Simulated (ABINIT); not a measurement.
Runs of ABINIT 10.8.3 (patched build) on YN. The structure is cubic, space group F-43m (No. 216). The conventional cell has a = 5.296 Å, b = 5.296 Å, c = 5.296 Å, α = 90.00°, β = 90.00°, γ = 90.00°. Y (site symmetry -43m) has 4 N at 2.29 Å as nearest neighbours. N (site symmetry -43m) is surrounded by 4 Y at 2.29 Å. The cell comes from a database or a generator and needn't be the stable form of this composition.

```tsv
level	potentials or basis	cutoff (eV)	fine-grid cutoff	gap on the mesh (eV)	pressure (GPa)
TB-mBJ	JTH PAW LDA v2.0	844	1442.2 eV	(b)	-
LDA	JTH PAW LDA v2.0	707	1306.15 eV	2.01	-7.2
r2SCAN	JTH PAW PBE v2.0	844	1442.2 eV	(a)	1.0
PBEsol	JTH PAW PBE v2.0	707	1306.15 eV	2.00	-4.5
```

Alike in all rows: task band structure; no spin polarisation; cell as given; k mesh 9 × 9 × 9; smearing fermi-dirac 0.05 eV.

**Question.** Fill in the values left out.

**Answer.** (a) 2.46; (b) 3.53.

Caveats: the PAW data sets were made with another functional, which shifts forces and pressure a little (some runs); the constant c of TB-mBJ comes from the pseudo density here, which moves gaps by up to 0.3 eV between sets of potentials (some runs).

A k mesh can miss the band edges, and the runs leave out spin-orbit coupling on Y.

Runs at the PBE level aren't shown here.

Wall times with 2 atoms in the input: LDA band structure, 31 s; PBEsol band structure, 34 s; r2SCAN band structure, 2 min; TB-mBJ band structure, 4 min. They ran on one thread of AMD EPYC 9R45 (Zen 5). Launch command: `abinit run.abi > log 2>&1`. This isn't a like-for-like benchmark. The hosts were shared with other jobs.
